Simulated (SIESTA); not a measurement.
Crystal: Te3As2 (Kalgoorlieite).

```
CELL_PARAMETERS angstrom
7.17865 -2.00995 0.00000
7.17865 2.00995 0.00000
-0.88117 0.00000 9.85970
ATOMIC_POSITIONS crystal
Te 0.62560 0.62560 0.96450
Te 0.37440 0.37440 0.03550
Te 0.22230 0.22230 0.66100
Te 0.77770 0.77770 0.33900
Te 0.97110 0.97110 0.71320
Te 0.02890 0.02890 0.28680
As 0.38670 0.38670 0.55940
As 0.61330 0.61330 0.44060
As 0.79740 0.79740 0.85920
As 0.20260 0.20260 0.14080
```

```yaml
Program: SIESTA 5.4.2
Task: single point
Functional: PBE
Potentials_or_basis: PseudoDojo 0.4 standard (PBE files)
Basis: DZP (energy shift 0.003 Ry; two zetas on semicore shells)
Grid_cutoff: 500 Ry
Energy_shift: 0.003 Ry
k_mesh: 7 × 7 × 3
Occupations: fermi-dirac, width 0.05 eV
Spin: no spin polarisation
```

On this cell: pressure 4.2 GPa; largest force 0.729 eV/Å; band gap on the k mesh 0.40 eV, indirect (least direct gap 0.42 eV).

The same run follows on a disturbed copy (atoms moved at random, drawn with an rms of 0.05 Å):

```
Te As
1.0
     7.17865   -2.00995    0.00000
     7.17865    2.00995    0.00000
    -0.88117    0.00000    9.85970
Te As
6 4
Direct
  0.61657 0.63059 0.96362
  0.37391 0.36895 0.03337
  0.22778 0.21483 0.65736
  0.77830 0.78217 0.33752
  0.97424 0.96806 0.71534
  0.03244 0.02585 0.28684
  0.38903 0.37780 0.56080
  0.60755 0.61811 0.43896
  0.80269 0.79014 0.85413
  0.19763 0.20577 0.13808
```

Task: What does the disturbed cell give?

Result: The energy moves by +2.3 meV/atom; pressure 4.3 GPa; largest force 1.044 eV/Å; band gap on the k mesh 0.39 eV, indirect (least direct gap 0.42 eV).

Forces in eV/Å, atoms in the order of the input:
```
Te  -0.440 -0.095 -0.268
Te   0.681 -0.037  0.128
Te  -0.997  0.062  0.183
Te   0.416 -0.004  0.009
Te   0.273 -0.016  0.302
Te  -0.482  0.143 -0.447
As   0.588  0.037 -0.862
As   0.119 -0.157  0.659
As   0.027  0.058 -0.054
As  -0.186  0.009  0.350
```

Stress tensor (GPa, compression positive):
```
 5.24 -0.05 -0.25
-0.05  3.99 -0.13
-0.25 -0.13  3.52
```

Caveats: spin-orbit coupling is left out, which moves the levels of the heavy elements; an odd mesh through Γ misses points on the zone boundary, where band edges often lie; the basis of atomic orbitals isn't converged, which shifts pressures, moduli and gaps.

Cost: of two timed runs behind this (PBE single point; inputs of 10 atoms), the shorter took 5.9 min of wall time and the longer 6 min, on one thread of Arm Neoverse V1. Launch command of the longer: `siesta Te3As2.fdf > Te3As2.out 2>&1`. The hosts were shared, so the times are rough.
